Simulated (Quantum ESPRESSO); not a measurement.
# CaHg under changes of volume

One of the cells (26.465 Å³/atom); the others are scaled copies at fixed shape and fractional positions:

```xyz
2
Lattice="3.7547 0.0000 0.0000 0.0000 3.7547 0.0000 0.0000 0.0000 3.7547" Properties=species:S:1:pos:R:3 pbc="T T T"
Hg    1.8773    1.8773    1.8773
Ca    0.0000    0.0000    0.0000
```

The cell comes from a database or a generator and needn't be the stable form of this composition.

* Program: Quantum ESPRESSO 7.5
* Functional: PBE
* Potentials or basis: SSSP 1.3 efficiency PBE
* Cutoff: 816 eV
* Density cutoff: 5987 eV
* k mesh: 7 × 7 × 7
* Occupations: fermi-dirac, width 0.05 eV
* Spin: no spin polarisation

| volume (Å³/atom) | energy over the lowest point (meV/atom) | pressure (GPa) |
| --- | --- | --- |
| 24.878 | 30.76 | 4.4 |
| 25.407 | 18.15 | 3.2 |
| 25.936 | 9.12 | 2.2 |
| 26.465 | 3.30 | 1.3 |
| 26.995 | 0.36 | 0.5 |
| 27.524 | 0.00 | -0.3 |
| 28.053 | ? | ? |

What does the run at 28.053 Å³/atom give?

Energy over the lowest point 1.94 meV/atom; pressure -0.9 GPa.

Worked out: A Birch-Murnaghan fit of order 3 (a polynomial in V^(-2/3)) to the other rows has its minimum at 27.34 Å³/atom with B0 = V·E''(V) = 38 GPa and B' = 4.6. It gives 1.96 meV/atom at 28.053 Å³/atom, against the run's 1.94, and -dE/dV = -0.9 GPa, against -0.9.

Energies are extrapolated to zero smearing.

Run times: 7 timed runs behind this (PBE single point; inputs of 2 atoms) took 19 to 23 s of wall time each (median 22 s), on one thread of Arm Neoverse V2. Launch command: `OMP_NUM_THREADS=1 pw.x -in pw.in > pw.out`. The hosts were shared with other jobs, which can slow a run.
